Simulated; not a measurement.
# GdTl: how the settings move a single-point run

How sensitive is a single-point run of GdTl to its settings? A reference run comes first, then one run with altered input.

Computed with an electronic-structure code (reference: DFT, PBE, PAW with the program's default frozen-core files, scalar-relativistic, unless a step's input says otherwise).

### Step 1. Starting point

It takes space group Pm-3m (No. 221, cubic). The conventional cell has a = 3.814 Å, b = 3.814 Å, c = 3.814 Å, α = 90.00°, β = 90.00°, γ = 90.00°. Gd (site symmetry m-3m) is surrounded by 8 Tl at 3.30 Å. Tl (site symmetry m-3m) is surrounded by 8 Gd at 3.30 Å.

Structure file:

```
Gd Tl
1.0
     0.00000    3.81356    3.81356
     3.81356    0.00000    0.00000
     0.00000    3.81356   -3.81356
Gd Tl
2 2
Direct
  0.00000 0.00000 0.00000
  0.50000 0.00000 0.50000
  0.50000 0.50000 0.00000
  0.00000 0.50000 0.50000
```

### Step 2. The reference run

File input.yaml:

```yaml
crystal:
  lattice:
    - [0.0, 3.81356485, 3.81356485]
    - [3.81356485, 0.0, 0.0]
    - [0.0, 3.81356485, -3.81356485]
  atoms:
    - { symbol: Gd, position: [0.0, 0.0, 0.0], spin: 7.0 }
    - { symbol: Gd, position: [0.5, 0.0, 0.5], spin: 7.0 }
    - { symbol: Tl, position: [0.5, 0.5, 0.0] }
    - { symbol: Tl, position: [0.0, 0.5, 0.5] }
magnetization:
  spin_polarized: true
kpoints:
  mp_grid: { grid: [5, 7, 5] }
scf:
  occupations: { method: fermi_dirac, width: 0.08 }
hamiltonian:
  xc: pbe
  pseudopotentials: { kind: paw }
output:
  forces: true
  stress: true
  eigenvalues: true
  populations: true
  write_density: true
  write_potential: true
  elf: true
  volumetric_format: npy
```

The run is started by

```bash
$ dft run input.yaml --threads 2 --pin off --max-ram 6144MiB --backend cpu --events-out ev --progress --plain --runs-dir out
```

The main lines of its log:

```text
[...]
Basis set: ecut = 420 eV, 2137 PW (Γ), exchange–correlation on 80×54×80 points (8 copies of the dense FFT grid, shifted against one another)
[...]
Magnetic group: BNS 221.92 (UNI 1594), of the structure as read, at distance tolerance 4.8e-5 Å
k-points: 24 of 175
[...]
SCF iter   1: F=—  HF=-41554.298493 eV  |F-HF|=—  |Δ(HF+E_count)|=         —  Δρ=2.22e-2 (↑1.27e-2 ↓2.22e-2)  dr2=8.42e-1  dr2_m=1.59e-1  M=14.196 μB ∫|m|=14.233 μB  β_m=0.30  ethr=1.35e-3  ⟨swp⟩=1.0  Hψ=10403  notcnv=0
[...]
preconditioner: auto → Kerker (q_TF=auto, 2.476 Å⁻¹)  [metal: Δε(μ)=0.015 eV  Ē_g=11.379 eV  σ=0.080 eV  W_gap=0.05  n_scr=30 (ndim 8)  ℏωp=26.9 eV  f_vac=0.000  D(μ)=5.63/eV (n_scr^D=46)]
[...]
SCF iter   2: F=—  HF=-41554.236563 eV  |F-HF|=—  |Δ(HF+E_count)|=   6.19e-2  Δρ=1.82e-2 (↑9.15e-3 ↓1.82e-2)  dr2=4.98e-1  dr2_m=1.08e-1  M=14.240 μB ∫|m|=14.284 μB  β_m=0.65  ethr=1.35e-3  ⟨swp⟩=1.0  Hψ=2208  notcnv=0
[...]
SCF iter   9: F=—  HF=-41554.332320 eV  |F-HF|=—  |Δ(HF+E_count)|=   3.68e-7  Δρ=4.17e-6 (↑3.06e-6 ↓4.17e-6)  dr2=5.43e-8  dr2_m=4.03e-9  M=14.562 μB ∫|m|=14.660 μB  β_m=0.99  ethr=1.73e-9  ⟨swp⟩=2.0  Hψ=3731  notcnv=0  defer=9
SCF iter  10: F=-41554.332320 eV  HF=-41554.332320 eV  |F-HF|=8.02e-9  |Δ(HF+E_count)|=   3.97e-8  Δρ=2.88e-6 (↑7.30e-7 ↓2.88e-6)  dr2=9.05e-9  dr2_m=2.46e-9  M=14.562 μB ∫|m|=14.660 μB  ethr=8.76e-11  ⟨swp⟩=7.8  Hψ=14664  notcnv=0
[...]
SCF converged after 10 iterations
Magnetization: 14.5620 μB (38.2810 up, 23.7190 down)
[...]
Free energy (F): -41554.332320 eV
[...]
E sigma→0 (E₀):  -41554.287166 eV
[...]
Fermi energy:    13.139946 eV
[...]
  P = ⅓ Tr σ = 1.6949 GPa (16.949 kbar)
[...]
```

Wall time 3.9 s (2 threads of AMD EPYC 9B45 (Zen 5), shared host); peak memory 0.59 GiB.

### Step 3. Changed: ecutwfc 350 eV, xc_grid 1

Edit input.yaml of step 2 so:

```diff
@@ -24,5 +24,4 @@
   populations: true
-  write_density: true
-  write_potential: true
-  elf: true
-  volumetric_format: npy
+basis:
+  ecutwfc: "350 eV"
+  xc_grid: 1
```

The run is started by

```bash
$ dft run input.yaml --threads 2 --pin off --max-ram 6144MiB --backend cpu --events-out ev --progress --plain --runs-dir out
```

The program printed (excerpt; [...] marks lines left out):

```text
Warning: basis.ecutwfc = 350 eV is below the records' recommended 420 eV, and the density's cutoff is lower with it unless basis.ecutrho_ratio is high enough to keep the records' density cutoff: compare with a run at a higher cutoff
Gd: projections on atomic orbitals take those of the free atom [Kr 4d10] 4f7 5s2 5p6 5d1 6s2, of charge +0.00 (hamiltonian.pseudopotentials.projection_atoms); the dataset's partial waves leave at most 2.5e-4 of an orbital's norm unspanned inside its sphere
[...]
Pseudopotentials: kind: paw
Pseudopotential: Gd, paw, valence charge 18, recommended cutoff 420 eV (normal)
Pseudopotential: Tl, paw, valence charge 13, recommended cutoff 420 eV (normal)
Functional definition: PBE
[...]
Crystal: 4 atoms, lattice volume = 110.923 Å³
Basis set: ecut = 350 eV, 1639 PW (Γ)
Bands: 46, of which v1, the nominal top of the filled ones, is band 31 counted from 1 (30 counted from 0)
Symmetry: 32 space group operations
Space group: Pm-3m (ITA 221), of the structure as read, at distance tolerance 4.8e-5 Å
Magnetic group: BNS 221.92 (UNI 1594), of the structure as read, at distance tolerance 4.8e-5 Å
k-points: 24 of 175
[...]
Starting moments: Σ|m| = 14 μB on 2 of 4 sites
[...]
SCF iter   1: F=—  HF=-41554.266534 eV  |F-HF|=—  |Δ(HF+E_count)|=         —  Δρ=2.21e-2 (↑1.27e-2 ↓2.21e-2)  dr2=8.35e-1  dr2_m=1.60e-1  M=14.194 μB ∫|m|=14.230 μB  β_m=0.30  ethr=1.34e-3  ⟨swp⟩=1.1  Hψ=10256  notcnv=0
[...]
spin=Collinear: Kerker preconditioning applied to the charge; magnetization (m = ρ↑ − ρ↓) channel mixes plain (no charge-response kernel on spin).
[...]
SCF iter  10: F=-41554.302431 eV  HF=-41554.302431 eV  |F-HF|=8.76e-9  |Δ(HF+E_count)|=   4.22e-8  Δρ=3.10e-6 (↑6.78e-7 ↓3.10e-6)  dr2=1.04e-8  dr2_m=2.76e-9  M=14.551 μB ∫|m|=14.648 μB  ethr=1.02e-10  ⟨swp⟩=3.5  Hψ=7822  notcnv=0
[...]
SCF converged after 10 iterations
Magnetization: 14.5511 μB (38.2756 up, 23.7244 down)
Absolute magnetization: 14.6479 μB (∫|ρ↑−ρ↓|, with the PAW one-centre terms)
Spin contamination: 0.0869 ħ² per cell (⟨S²⟩ above its minimum at these occupations)
Per-site moments (μB) at R_I (Å): [(7.075978055878656, 1.3623406661202495), (7.075978055878654, 1.3623406661202495), (-0.012576160463940665, 1.3623406661202495), (-0.012576160463940762, 1.3623406661202495)]
Free energy (F): -41554.302431 eV
[...]
E sigma→0 (E₀):  -41554.256551 eV
Entropy (-TS):   -0.091760 eV (-22.940 meV/atom)
Fermi energy:    13.138192 eV
[...]
--- Forces (eV/Å), atoms counted from 1 ---
  atom   1  Gd    -0.00000000     0.00000000    -0.00000000
  atom   2  Gd    -0.00000000    -0.00000000     0.00000000
  atom   3  Tl    -0.00000000     0.00000000    -0.00000000
  atom   4  Tl    -0.00000000    -0.00000000    -0.00000000
[...]
--- Stress (GPa, compression-positive) ---
        1.575022      -0.000000      -0.000000
       -0.000000       1.791565      -0.000000
        0.000000      -0.000000       1.791565
  P = ⅓ Tr σ = 1.7194 GPa (17.194 kbar)
--- Band table (eV; the first three rows and the last of 48) ---
[...]
--- Löwdin populations: 4 sites ---
  site symbol       q [e]    m [muB]
     0     Gd     17.5211     7.3104
     1     Gd     17.5211     7.3104
     2     Tl     13.4450    -0.0357
     3     Tl     13.4450    -0.0357
  spilling = 0.001093 (of n_electrons = 62.000000)
```

It took 2.8 s on 2 threads of AMD EPYC 9B45 (Zen 5), shared host; peak memory 0.54 GiB.

Changing the cutoff and numerical grids moves the energy by +7.5 meV/atom. The log warns that the cutoff is under what these potentials recommend, so the shift holds truncation error. These settings are too coarse to quote as the system's properties.

### Step 4. All runs together

| run | ending | energy change | pressure (GPa) | abs. moment (μB) | force (eV/Å) | cycles | time |
| --- | --- | --- | --- | --- | --- | --- | --- |
| reference | converged | 0 | 1.7 | 14.66 | 0.00 | 10 | 3.9 s |
| 1: ecutwfc 350 eV, xc_grid 1 | converged | +7.5 meV/atom | 1.7 | 14.65 | 0.00 | 10 | 2.8 s |

Times don't compare one to one where runs were asked for different outputs or read a saved state (see the inputs); cycles may leave out searches for a lower state.

Residual by cycle in the longest SCF loop of each run; runs are numbered as in the table. The quantity is the density residual dr2, in eV.

| cycle | reference | run 1 |
| --- | --- | --- |
| 1 | 0.842 | 0.835 |
| 2 | 0.498 | 0.487 |
| 3 | 0.0356 | 0.039 |
| 4 | 0.0191 | 0.0111 |
| 5 | 0.00112 | 8.1e-4 |
| 6 | 1.1e-4 | 8.9e-5 |
| 7 | 1.6e-5 | 1.5e-5 |
| 8 | 1.1e-6 | 1.3e-6 |
| 9 | 5.4e-8 | 6.3e-8 |
| 10 | 9.0e-9 | 1.0e-8 |

Changing the cutoff and numerical grids moves the energy by +7.5 meV/atom. The log warns that the cutoff is under what these potentials recommend, so the shift holds truncation error. Run 1 ran under the cutoff that the potentials recommend, as the log warns, so basis error is mixed into its values.
